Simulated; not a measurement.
**YbAg: computed DOS**

```cif
data_structure
_symmetry_space_group_name_H-M 'Pm-3m'
_symmetry_Int_Tables_number 221
_cell_length_a 3.6438
_cell_length_b 3.6438
_cell_length_c 3.6438
_cell_angle_alpha 90.000
_cell_angle_beta 90.000
_cell_angle_gamma 90.000
_cell_volume 48.38
loop_
_atom_site_label
_atom_site_type_symbol
_atom_site_symmetry_multiplicity
_atom_site_Wyckoff_symbol
_atom_site_fract_x
_atom_site_fract_y
_atom_site_fract_z
_atom_site_occupancy
Yb1 Yb 1 b 0.50000 0.50000 0.50000 1
Ag1 Ag 1 a 0.00000 0.00000 0.00000 1
```

The runs use the primitive cell with vectors (3.644, 0.000, 0.000), (0.000, 3.644, 0.000), (0.000, 0.000, 3.644) Å, to which the k mesh refers.

Structure from Materials Project entry mp-2266 (possibly hypothetical), not relaxed further.

Semilocal functionals without a Hubbard term describe localised f shells poorly; where the shell is localised, the real material differs.

No spin–orbit coupling, which matters for the heavy atoms here.

All numbers below come from an electronic-structure code, DFT, LDA, all-electron LAPW, scalar-relativistic.

Numerical set-up: a Γ-centred 10×10×10 k mesh, Fermi–Dirac smearing of 0.05 eV, basis error target 1 meV/atom, no spin polarisation.

States per eV and cell, averaged over 0.4 eV, from -6.6 to 3.2 eV, with energies (bin centres) from the Fermi level; empty bins are left out. The partial columns, the largest 4 alone, are projections on Löwdin-orthogonalised atomic shells (those that the program's projection atoms carry: the occupied ones and, for some elements, an empty d or f shell; other empty shells have no column), summed over atoms of an element. Weights on diffuse s and p shells depend on that basis and aren't pure angular character.

```json
{"E (eV)": "-6.5", "total": "0.00", "Yb 4f": "0.00", "Ag 4d": "0.00", "Yb 5d": "0.00", "Yb 6s": "0.00"}
{"E (eV)": "-6.1", "total": "0.11", "Yb 4f": "0.00", "Ag 4d": "0.00", "Yb 5d": "0.00", "Yb 6s": "0.06"}
{"E (eV)": "-5.7", "total": "0.24", "Yb 4f": "0.00", "Ag 4d": "0.02", "Yb 5d": "0.02", "Yb 6s": "0.10"}
{"E (eV)": "-5.3", "total": "3.83", "Yb 4f": "0.01", "Ag 4d": "3.05", "Yb 5d": "0.26", "Yb 6s": "0.29"}
{"E (eV)": "-4.9", "total": "14.18", "Yb 4f": "0.03", "Ag 4d": "13.25", "Yb 5d": "0.58", "Yb 6s": "0.12"}
{"E (eV)": "-4.5", "total": "6.70", "Yb 4f": "0.02", "Ag 4d": "6.37", "Yb 5d": "0.15", "Yb 6s": "0.05"}
{"E (eV)": "-4.1", "total": "1.17", "Yb 4f": "0.00", "Ag 4d": "0.89", "Yb 5d": "0.09", "Yb 6s": "0.08"}
{"E (eV)": "-3.7", "total": "0.48", "Yb 4f": "0.00", "Ag 4d": "0.11", "Yb 5d": "0.13", "Yb 6s": "0.10"}
{"E (eV)": "-3.3", "total": "0.55", "Yb 4f": "0.00", "Ag 4d": "0.09", "Yb 5d": "0.18", "Yb 6s": "0.11"}
{"E (eV)": "-2.9", "total": "0.66", "Yb 4f": "0.00", "Ag 4d": "0.08", "Yb 5d": "0.26", "Yb 6s": "0.10"}
{"E (eV)": "-2.5", "total": "0.85", "Yb 4f": "0.01", "Ag 4d": "0.10", "Yb 5d": "0.37", "Yb 6s": "0.06"}
{"E (eV)": "-2.1", "total": "0.93", "Yb 4f": "0.02", "Ag 4d": "0.10", "Yb 5d": "0.48", "Yb 6s": "0.04"}
{"E (eV)": "-1.7", "total": "0.56", "Yb 4f": "0.02", "Ag 4d": "0.04", "Yb 5d": "0.30", "Yb 6s": "0.05"}
{"E (eV)": "-1.3", "total": "0.49", "Yb 4f": "0.05", "Ag 4d": "0.03", "Yb 5d": "0.24", "Yb 6s": "0.08"}
{"E (eV)": "-0.9", "total": "0.91", "Yb 4f": "0.30", "Ag 4d": "0.04", "Yb 5d": "0.33", "Yb 6s": "0.14"}
{"E (eV)": "-0.5", "total": "31.32", "Yb 4f": "30.09", "Ag 4d": "0.11", "Yb 5d": "0.79", "Yb 6s": "0.17"}
{"E (eV)": "-0.1", "total": "5.13", "Yb 4f": "3.98", "Ag 4d": "0.06", "Yb 5d": "0.77", "Yb 6s": "0.18"}
{"E (eV)": "0.3", "total": "1.42", "Yb 4f": "0.28", "Ag 4d": "0.05", "Yb 5d": "0.80", "Yb 6s": "0.12"}
{"E (eV)": "0.7", "total": "1.15", "Yb 4f": "0.07", "Ag 4d": "0.04", "Yb 5d": "0.75", "Yb 6s": "0.04"}
{"E (eV)": "1.1", "total": "1.30", "Yb 4f": "0.03", "Ag 4d": "0.04", "Yb 5d": "0.92", "Yb 6s": "0.02"}
{"E (eV)": "1.5", "total": "2.41", "Yb 4f": "0.01", "Ag 4d": "0.10", "Yb 5d": "2.08", "Yb 6s": "0.02"}
{"E (eV)": "1.9", "total": "0.65", "Yb 4f": "0.00", "Ag 4d": "0.02", "Yb 5d": "0.57", "Yb 6s": "0.01"}
{"E (eV)": "2.3", "total": "1.09", "Yb 4f": "0.01", "Ag 4d": "0.03", "Yb 5d": "0.86", "Yb 6s": "0.04"}
{"E (eV)": "2.7", "total": "2.37", "Yb 4f": "0.02", "Ag 4d": "0.05", "Yb 5d": "1.75", "Yb 6s": "0.34"}
{"E (eV)": "3.1", "total": "1.58", "Yb 4f": "0.01", "Ag 4d": "0.03", "Yb 5d": "1.15", "Yb 6s": "0.20"}
```

Which of the resolved shells contributes most within 0.3 eV of the Fermi level?

Yb 4f, with 70 % of all states there; Yb 5d follows with 20 %.

Where is the centre of the filled Yb 4f states between -14 eV and the top of the filled states?

-0.39 eV from the Fermi level.

Time and hardware: the run behind this (2 atoms in its input) took 44 s of wall time on one thread of Arm Neoverse V1. The command was `dft run input.yaml --threads 1 --pin off --max-ram 3072MiB --backend cpu --events-out ev --progress --plain --runs-dir out`. The host was shared, and the program was a development build.
